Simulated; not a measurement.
# WO2, one structure, two calculations

Cell: a measured structure from the Crystallography Open Database (COD), ions relaxed with PBE at fixed cell.

Space group P2_1/c (No. 14); a = 5.5635, b = 4.8986, c = 5.6644 Å, β = 120.44°.

```csv
site,Wyckoff,site symmetry,x,y,z
W,4e,1,0.7696,0.0066,0.7840
O5,4e,1,0.8865,0.7800,0.1216
O9,4e,1,0.6094,0.3017,0.9069
```

One atom of each set is listed.

First run. The numbers come from a DFT calculation (PBE, plane waves and PAW, scalar-relativistic, collinear spin, 420 eV cutoff, Γ-centred 8×8×8 k-points, Fermi–Dirac smearing 0.05 eV). Start moments as typed (μB): 2 on each W, none on the rest.

```
site  V_zz (10²¹ V/m²)     η
   W             -7.93  0.71
  O5              3.33  0.59
  O9             -2.83  0.71
```

Second run. The same atoms and settings, except that the functional is PBEsol.

Problem. What does the second run give?

Solution. 

```json
{"site": "W", "V_zz": "-7.39", "η": "0.72", "change of V_zz": "+0.54"}
{"site": "O5", "V_zz": "3.20", "η": "0.56", "change of V_zz": "-0.13"}
{"site": "O9", "V_zz": "-2.73", "η": "0.70", "change of V_zz": "+0.10"}
```

The largest change of V_zz is on W, from -7.93 to -7.39. In per cent, |V_zz| changes by -7 on W, -4 on O (all sites that start above 2).

With no gap above 0.1 eV, as in a metal, the gradients converge slowly in k; expect changes of a tenth or more on a denser mesh. Without spin–orbit coupling the gradients at and beside W can be off by some per cent, at some sites by more. The start moments die out, and the run ends without spin.
For the first run: At this cell the PBE pressure is 6 GPa, so with PBE the cell would grow if it were relaxed.

Of two timed runs behind this (inputs of 12 atoms), the shorter took 70 s of wall time and the longer 4.1 min, on 4 threads of Arm Neoverse V2 or Intel Xeon Platinum 8259CL (Skylake/Cascade Lake). Launch command: `dft run input.yaml --threads 4 --pin off --max-ram 8192MiB --backend cpu --events-out ev --progress --plain --runs-dir out`. The hosts were shared with other jobs. The program was a development build.
